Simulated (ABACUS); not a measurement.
HgS:

```
Hg S
1.0
     0.00000    2.79076    2.79076
     2.79076    0.00000    2.79076
     2.79076    2.79076    0.00000
Hg S
1 1
Cartesian
  0.0000 0.0000 0.0000
  2.7908 2.7908 2.7908
```

Measurements of this composition are mostly on another form, of space group No. 152.

Base run:

```yaml
Program: ABACUS 3.10.1
Functional: LDA
Potentials_or_basis: SG15 ONCV 1.2 PBE
Cutoff: 898 eV
Density_cutoff: 3592 eV
Basis: plane waves
k_mesh: 6 × 6 × 6
Occupations: fermi-dirac, width 0.05 eV
Spin: no spin polarisation
```

Its results: band gap on the k mesh none (metal or under the smearing width); pressure -6.7 GPa.

Question: The run is repeated on the same cell with these changes: functional from LDA to PBEsol. What comes out?

Answer: Band gap on the k mesh none (metal or under the smearing width); pressure -4.6 GPa.

PBEsol binds less tightly than LDA, so the same cell stands under more pressure.

Caveats: the potentials were made for another functional, which shifts forces and pressure.

Wall time of the runs with 2 atoms in the input: LDA band structure, 6.1 s; PBEsol band structure, 7.3 s. They ran on 4 MPI ranks of Intel Xeon Platinum 8488C (Sapphire Rapids). Each time covers all that its run computed. The hosts were shared with other jobs, which can slow a run.
